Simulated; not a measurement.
## How SrC2 stores the work of compression

Level of theory: DFT PBEsol, scalar-relativistic, plane waves, PAW. (420 eV cutoff, 10×10×10 k-mesh, Gaussian smearing of 0.02 eV, no spin polarisation)

The relaxed crystal:

```yaml
crystal:
  lattice:
    - [-2.02502, 2.02502, 3.37214]
    - [2.02502, -2.02502, 3.37214]
    - [2.02502, 2.02502, -3.37214]
  atoms:
    - { symbol: Sr, position: [0.00000, 0.00000, 0.00000] }
    - { symbol: C, position: [0.40658, 0.40658, 0.00000] }
    - { symbol: C, position: [0.59342, 0.59342, 0.00000] }
```

Cell and atoms were relaxed at each target pressure within the start's symmetry (I4/mmm), at zero temperature; other phases can be more stable under pressure. H = E + PV with P the target; E is the free energy at the smearing used, whose derivative the pressure is, per atom and counted from zero pressure. The mesh named is that at zero pressure; some other pressures ran on another.

```tsv
P (GPa)	V (Å³/atom)	E − E0 (meV)	H − H0 (meV)
0	18.437	0.0	0.0
1	18.100	1.0	114.0
4	17.251	13.9	444.5
12	15.682	88.9	1263.4
25	14.108	265.1	2466.4
50	12.271	682.9	4512.3
90	10.565	1408.9	7343.7
```

Task: Thermodynamics gives dH/dP = V along a relaxed path. Integrate V over P by the trapezoid rule and compare with the computed enthalpies.

Result: With 1 eV/Å³ = 160.22 GPa, each step adds the mean volume times ΔP / 160.22:
```
P (GPa)  ∫V dP (meV) H − H0 (meV) difference (meV)
      1        114.0         114.0               0.0
      4        445.0         444.5               0.4
     12       1267.2        1263.4               3.8
     25       2475.8        2466.4               9.4
     50       4533.8        4512.3              21.5
     90       7384.4        7343.7              40.7
```

V(P) curves upward, so the trapezoid rule runs high; integrating a smooth curve through the same points (P as a polynomial of degree 4 in ln V) puts that excess at about 40.5 meV at 90 GPa, against the 40.7 meV found.

Task: At 90 GPa, how much of the enthalpy change is stored energy and how much is the PV term?

Result: E rises by 1409 meV/atom and PV is 90 × 10.565 / 160.22 = 5935 meV/atom, so PV makes 81 % of ΔH. So between rival structures at high pressure a small difference in volume can outweigh the difference in energy: 1 % of this volume is worth 59.3 meV/atom at this pressure.

Task: What bulk modulus do the lowest pressures give?

Result: From the pressures that the runs reached, -0.98 GPa (18.807 Å³) and 1.00 GPa (18.100 Å³), B = −ΔP/Δln V = 1.98 / 0.0383 = 52 GPa, a mean over that range.

Task: The gap is 1.486 eV at -0.98 GPa and 1.348 eV at 1.00 GPa. What pressure coefficient and volume deformation potential follow?

Result: dE_g/dP = -69.7 meV/GPa, and a_V = dE_g/d ln V = −B dE_g/dP = 3.61 eV. A gap that closes or barely moves under pressure is usual where the conduction edge lies away from the zone centre, has d character, or where the bands broaden faster than they shift. If the edges move to other points of the zone within the range, this is a mean of two slopes. Gaps are Kohn–Sham gaps over the whole zone.

Timing: 13 of the runs behind this (inputs of 3 atoms) took 5.5 to 81 s of wall time each (median 19 s), on one thread of Arm Neoverse N1 or Arm Neoverse V2. For example: PBEsol cell relaxation, 35 s. Launch command of the longest: `dft run input.yaml --threads 1 --pin off --max-ram 2560MiB --backend cpu --events-out ev --progress --plain --runs-dir out`. The hosts were shared with other jobs. The program was a development build.
